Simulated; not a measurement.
A crystal relaxed with r2SCAN has space group I4/mmm (No. 139) and a = 4.057 Å, c = 12.623 Å.

| atom | site | x | y | z |
| --- | --- | --- | --- | --- |
| Sr | 4e | 0.0000 | 0.0000 | 0.3537 |
| Sn | 2a | 0.0000 | 0.0000 | 0.0000 |
| Xx | 4e | 0.0000 | 0.0000 | 0.1633 |
| Xx | 4c | 0.5000 | 0.0000 | 0.0000 |

The r2SCAN gap is indirect, 3.58 eV (X to Γ), below the direct gap of 3.96 eV at Γ. The HSE06 gap is indirect, 4.51 eV (X to Γ), below the direct gap of 4.89 eV at Γ. Meshes: r2SCAN 8×8×8, HSE06 6×6×6.

Task: Which element is Xx?
A. Te
B. O
C. S
D. Se

Result: B. Xx is O: a 7-atom cell of Sr2SnO4 started from a crystallographic database. Around Sr lie 9 O at 2.40–2.88 Å; around Sn lie 6 O at 2.03–2.06 Å; around O lie 1 Sn at 2.06 Å and 5 Sr at 2.40–2.88 Å; around O lie 2 Sn at 2.03 Å and 4 Sr at 2.74 Å.

Spin-unpolarised throughout; all numbers are computed.

No spin-orbit coupling is included; it can move band edges with weight on the heavy atoms by tenths of an eV.

Run times: 7 timed runs behind this (inputs of 7 atoms) needed 6.3 s to 4.4 min of wall time each (median 44 s), on 4 threads of Arm Neoverse V1. Among them: r2SCAN single point, 11 s; HSE06 single point, 4.4 min. Each time covers all that its run computed. The hosts were shared with other jobs. The program was a development build.
